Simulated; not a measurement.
Sensitivity of the gradients in LuVO₄ to the input

Cell: a structure deposited in the COD, atoms as given.

```yaml
crystal:
  lattice:
    - [-3.51210, 3.51210, 3.11775]
    - [3.51210, -3.51210, 3.11775]
    - [3.51210, 3.51210, -3.11775]
  atoms:
    - { symbol: Lu, position: [0.75000, 0.25000, 0.50000] }
    - { symbol: Lu, position: [0.00000, 0.00000, 0.00000] }
    - { symbol: V, position: [0.50000, 0.50000, 0.00000] }
    - { symbol: V, position: [0.25000, 0.75000, 0.50000] }
    - { symbol: O, position: [0.51420, 0.32820, 0.18600] }
    - { symbol: O, position: [0.07820, 0.39220, 0.31400] }
    - { symbol: O, position: [0.14220, 0.32820, 0.81400] }
    - { symbol: O, position: [0.07820, 0.76420, 0.68600] }
    - { symbol: O, position: [0.23580, 0.92180, 0.31400] }
    - { symbol: O, position: [0.67180, 0.48580, 0.81400] }
    - { symbol: O, position: [0.60780, 0.92180, 0.68600] }
    - { symbol: O, position: [0.67180, 0.85780, 0.18600] }
```

Atom numbers follow the list; atoms alike are taken as one site, whose name carries the number of the first.

Reference run. All values are calculated (DFT, PBE, plane waves and PAW, scalar-relativistic, 420 eV cutoff, Γ-centred 5×5×5 k-points, Fermi–Dirac smearing 0.02 eV), not measured.

(1) The input is changed as follows: `kpoints.mp_grid.grid`: [5, 5, 5] → [5, 4, 6]; `scf.max_iter`: not typed → 50. What happens to V_zz (10²¹ V/m²) and η?

## Answers

(1) 

```csv
site,atom,V_zz reference,η reference,V_zz changed,η changed
Lu,1,12.88,0.00,12.88,0.00
V,3,-3.20,0.00,-3.20,0.00
O,5,-1.99,0.70,-1.99,0.70
```

All printed values agree. SCF iterations: 8 and 8. New warnings: symmetry narrowed by mesh. The changed input holds a mesh that breaks the symmetry, which doesn't reach the result here.

On the reference run: The calculated pressure of 6 GPa (PBE) comes partly from the unrelaxed atoms: it is 3.1 GPa once they are relaxed in the same cell. The largest force is 1.1 eV/Å, so the atoms aren't at the calculated equilibrium and relaxing them would move these values. Without spin–orbit coupling the gradients at and beside Lu can be off by some per cent, at some sites by more.

Timing: 3 timed runs behind this (inputs of 12 atoms) took 25 to 76 s of wall time each, on one thread of Arm Neoverse V1. Launch command: `dft run input.yaml --threads 1 --pin off --max-ram 2560MiB --backend cpu --events-out ev --progress --plain --runs-dir out`. The hosts were shared, and the program was a development build.
